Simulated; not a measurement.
AlBW, settings compared

Input:

```yaml
crystal:
  lattice:
    - [3.19413, 0.0, 0.0]
    - [1.597065, -6.936727, 0.0]
    - [0.0, 0.0, -3.094762]
  atoms:
    - { symbol: W, position: [0.91002, 0.17996, 0.75] }
    - { symbol: W, position: [0.08998, 0.82004, 0.25] }
    - { symbol: Al, position: [0.30058, 0.39884, 0.25] }
    - { symbol: Al, position: [0.69942, 0.60116, 0.75] }
    - { symbol: B, position: [0.4645, 0.071, 0.25] }
    - { symbol: B, position: [0.5355, 0.929, 0.75] }
  symmetry: { tolerance: 0.0003 }
kpoints:
  mp_grid: { grid: [6, 6, 6], shift: [0, 0, 0] }
magnetization:
  spin_polarized: false
scf:
  occupations: { method: fermi_dirac, width: 0.1488 }
hamiltonian:
  pseudopotentials: { kind: paw }
  xc: pbe
basis:
  ecutwfc: 420
output:
  forces: true
  stress: true
  eigenvalues: true
  write_density: true
  write_potential: true
  elf: true
  volumetric_format: npy
```

Run with:

```bash
dft run input.yaml --threads 1 --pin off --max-ram 2560MiB --backend cpu --events-out ev --progress --plain --runs-dir out
```

Origin of the cell: a database entry, scaled a little.

Output of this run (shortened):

```
SCF iter   1: F=—  HF=-22158.284023 eV  Δρ=2.55e-3  dr2=1.06e-2
SCF iter   2: F=—  HF=-22158.283446 eV  Δρ=1.54e-3  dr2=5.07e-3
SCF iter   3: F=—  HF=-22158.282917 eV  Δρ=2.77e-4  dr2=3.49e-5
SCF iter   4: F=—  HF=-22158.282870 eV  Δρ=6.24e-5  dr2=5.00e-6
SCF iter   5: F=—  HF=-22158.282869 eV  Δρ=1.12e-5  dr2=1.38e-7
SCF iter   6: F=-22158.282869 eV  HF=-22158.282869 eV  Δρ=2.14e-6  dr2=3.19e-9
SCF 1 converged in 6 iterations: F = -22158.282869 eV  dr2 = 3.19e-9
SCF converged after 6 iterations
Free energy (F): -22158.282869 eV
Harris-Foulkes:  -22158.282869 eV  (|F-HF|=1.92e-9)
Internal energy: -22158.193585 eV  (E = F + TS)
E sigma→0 (E₀):  -22158.238227 eV
Entropy (-TS):   -0.089284 eV (-14.881 meV/atom)
Fermi energy:    17.085028 eV
--- Per-component energies (eV) ---
  E_band       = -204.904708
  E_kinetic    = 1059.042780
  E_local      = -2411.516033  (includes V_loc(G=0)·N_el)
  E_nonlocal   = 43.945176
  E_hartree    = 994.234100
  E_xc         = -683.873905
  E_vxc        = -620.109725  (∫ρ·V_xc dr)
  E_paw        = -18218.465449  (= ΣΔE_a)
  E_vpaw       = -264.736615  (= ΣTr[D̂ρ^β])
  E_aug_tail   = -0.000119  (compensation charges beyond the density's cutoff)
  E_ewald      = -2941.560135
  E_smearing   = -0.089284  (= −TS)
  Σ components = -22158.282869   (vs F -22158.282869, Δ=0.00e0)
--- Forces (eV/Å), atoms counted from 1 ---
  atom   1  W      0.000000    -0.174947     0.000000
  atom   2  W      0.000000     0.174947     0.000000
  atom   3  Al     0.000000    -0.238101     0.000000
  atom   4  Al     0.000000     0.238101     0.000000
  atom   5  B      0.000000     0.277289     0.000000
  atom   6  B      0.000000    -0.277289     0.000000
  max |Σ_I F_I| component: 0.00e0 eV/Å
--- Stress (GPa, compression-positive) ---
        6.549469       0.000000       0.000000
        0.000000       6.754801       0.000000
        0.000000       0.000000       6.561445
  P = ⅓ Tr σ = 6.6219 GPa (66.219 kbar)
```

The same input was run again with these changes:

1. `hamiltonian.pseudopotentials` { kind: paw } → { kind: paw, source: jth }; `kpoints.mp_grid.shift` [0, 0, 0] → [0.5, 0.5, 0.5]
2. `hamiltonian.hubbard` default → { sites: [{ species: W, l: d, u_eff: 3.0 }], double_counting: fll }; `basis.ecutwfc` 420 → "44.1 Ry"; `kpoints.mp_grid.grid` [6, 6, 6] → [3, 3, 3]
3. `accuracy` default → high; `scf.occupations.width` 0.1488 → default; `scf.occupations.method` fermi_dirac → tetrahedron_uncorrected
4. `hamiltonian.hubbard` default → { sites: [{ species: W, l: d, u_eff: 1.0 }], double_counting: fll }; `basis.xc_grid` default → 3; `accuracy` default → medium

```
 run        end  SCF iterations  P (GPa)  max force component (eV/Å)  gap on mesh (eV)  moment (μB)  ΔE(σ→0) (meV/atom)
base  converged               6     6.62                       0.277              none            –                   0
   1  converged               8     7.00                       0.286              none            –                   –
   2  converged               8     8.19                       0.548              none            –                   –
   3  converged               8     6.63                       0.257              none            –                4.81
   4  converged               8     6.60                       0.260              none            –                   –
```

Energies are compared only where functional, datasets, charge and starting cell are the same.

Not properties of the system: run 2 (too coarse or loose: `kpoints.mp_grid.grid` = [3, 3, 3]).

Caveats of the base run: no moments, though an odd count or open d shells may carry them; no spin-orbit coupling, though heavy elements are present; the k mesh is coarse if the cell is a metal.

Run 1: the cutoff lies below the datasets' advice; the k mesh keeps only part of the crystal's symmetry.

The base run took 6.2 s of wall time on 1 CPU thread(s) of a shared host, from the program's own first density.
